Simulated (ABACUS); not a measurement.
NiO2 under changes of volume

One of the cells (10.443 Å³/atom); the others are scaled copies at fixed shape and fractional positions:

```
Ni O
1.0
     2.79878    0.00000    0.00000
    -1.39939    2.42382    0.00000
     0.00000    0.00000    4.61827
Ni O
1 2
Direct
  0.00000 0.00000 0.50000
  0.33333 0.66667 0.29396
  0.66667 0.33333 0.70604
```

The cell comes from a database or a generator and needn't be the stable form of this composition.

| Property | Result |
| --- | --- |
| Program | ABACUS 3.10.1 |
| Functional | PBE |
| Potentials or basis | PseudoDojo NC SR 0.4.1 PBE standard |
| Cutoff | 1361 eV |
| Density cutoff | 5442 eV |
| Basis | DZP LCAO (the cutoffs set its grid) |
| k mesh | 11 × 11 × 6 |
| Occupations | fermi-dirac, width 0.05 eV |
| Spin | collinear spin, ferromagnetic start |
| Starting moments | [1.0, 0.0, 0.0] μB |

| volume (Å³/atom) | energy over the lowest point (meV/atom) | pressure (GPa) | gap on the mesh (eV) | largest force (eV/Å) |
| --- | --- | --- | --- | --- |
| 9.816 | 49.06 | 19.1 | 0.92 | 1.102 |
| 10.025 | 27.70 | 13.8 | 0.90 | 0.768 |
| 10.234 | 12.83 | 9.1 | 0.88 | 0.461 |
| 10.443 | ? | ? | ? | ? |
| 10.652 | 0.00 | 1.1 | 0.83 | 0.083 |
| 10.861 | 0.84 | -2.3 | 0.82 | 0.324 |
| 11.070 | 6.01 | -5.4 | 0.80 | 0.546 |

Problem. What does the run at 10.443 Å³/atom give?

Solution. Energy over the lowest point 3.81 meV/atom; pressure 4.8 GPa; gap on the mesh 0.85 eV; largest force 0.177 eV/Å.

Worked out: A Birch-Murnaghan fit of order 3 (a polynomial in V^(-2/3)) to the other rows has its minimum at 10.71 Å³/atom with B0 = V·E''(V) = 179 GPa and B' = 4.4 at fixed shape and positions, which overstates the stiffness. It gives 3.79 meV/atom at 10.443 Å³/atom, against the run's 3.81, and -dE/dV = 4.9 GPa, against 4.8. A straight line through the other rows of the gap, of slope -1.02 eV per unit of ln V, gives 0.86 eV, against the run's 0.85.

Energies are extrapolated to zero smearing.

Caveats: the atomic orbitals were generated for these runs and aren't a published set; an odd mesh through Γ misses points on the zone boundary, where band edges often lie; the basis of atomic orbitals isn't converged, which shifts pressures, moduli and gaps; forces of over 1 eV/Å show positions far from the minimum, so gaps and moduli don't describe the material at rest (some runs).

Time and hardware: 7 timed runs behind this (PBE equation of state; inputs of 3 atoms) took 20 to 26 s of wall time each (median 24 s), on 4 MPI ranks of Intel Xeon at 2.6 GHz (Ice Lake). Launch command: `OMP_NUM_THREADS=1 mpirun -np 4 abacus > log`. The hosts were shared, so the times are rough.
